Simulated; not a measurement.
How much do the gradients of HgF2 with Al replacing Hg depend on the method?

Cell: a supercell of HgF2 (fluorite type, Fm-3m) built from an entry of the Crystallography Open Database (COD), with the ions relaxed around the defect (PBE).

Space group Fm-3m (No. 225); a = 11.0800 Å.

| site | Wyckoff | site symmetry | x | y | z |
| --- | --- | --- | --- | --- | --- |
| Al | 4a | m-3m | 0.0000 | 0.0000 | 0.0000 |
| Hg2 | 24d | m.mm | 0.2500 | 0.2500 | 0.0000 |
| Hg8 | 4b | m-3m | 0.5000 | 0.5000 | 0.5000 |
| F9 | 32f | .3m | 0.1091 | 0.1091 | 0.1091 |
| F12 | 32f | .3m | 0.6279 | 0.3721 | 0.3721 |

One atom of each set is listed; the run and its k-mesh use a cell of 24 atoms with edges of 7.83, 7.83, 7.83 Å.

First run. All values are calculated (DFT, PBE, plane waves and PAW, scalar-relativistic, 420 eV cutoff, Γ-centred 3×3×3 k-points, Fermi–Dirac smearing 0.01 eV, cell charge +1), not measured.

```json
{"site": "Al", "V_zz (10²¹ V/m²)": "0.00", "η": "–"}
{"site": "Hg2", "V_zz (10²¹ V/m²)": "-4.65", "η": "0.20"}
{"site": "F9", "V_zz (10²¹ V/m²)": "5.51", "η": "0.00"}
{"site": "F12", "V_zz (10²¹ V/m²)": "-0.62", "η": "0.00"}
```

Second run. The same atoms and settings, except that the functional is r2SCAN and the cutoff is 500 eV.

Question: Given the first result, estimate the second.

Answer: 

```csv
site,V_zz,η,change of V_zz
Al,0.00,–,0.00
Hg2,-5.35,0.19,-0.70
F9,5.57,0.00,+0.06
F12,-0.50,0.00,+0.12
```

The largest change of V_zz is on Hg2, from -4.65 to -5.35. In per cent, |V_zz| changes by +15 on Hg, -20 to +1 on F (all sites that start above 0.5). Other sites without a gradient aren't listed.

The defect repeats with the cell of 24 atoms, so it feels its images: sites between two images don't show the values beside a lone defect, and zeros or small values of η there can come from the images' arrangement. The relaxation keeps the site symmetry m-3m of the start, so the impurity can't leave its site; a start off the site could end lower. A uniform background compensates the cell's charge.
For the first run: Spin–orbit coupling is left out, which by the program's warning shifts gradients at and beside heavy atoms such as Hg by some per cent, and by up to a factor of two. With a gap of 0.9 eV on this mesh, small gradients can still move by 0.1 × 10²¹ V/m² or more as the k-mesh gets denser.
For the second run: Spin–orbit coupling is left out, which by the program's warning shifts gradients at and beside heavy atoms such as Hg by some per cent, and by up to a factor of two. The cell keeps the host's lattice, where the r2SCAN pressure is -6 GPa (in a charged cell this depends on the convention for the mean potential).

Of two timed runs behind this (inputs of 24 atoms), the shorter took 47 s of wall time and the longer 69 s, on one thread of Intel Xeon Platinum 8375C (Ice Lake). Launch command: `dft run input.yaml --threads 1 --pin off --max-ram 3072MiB --backend cpu --events-out ev --progress --plain --runs-dir out`. The machines were shared, and the program was a development build.
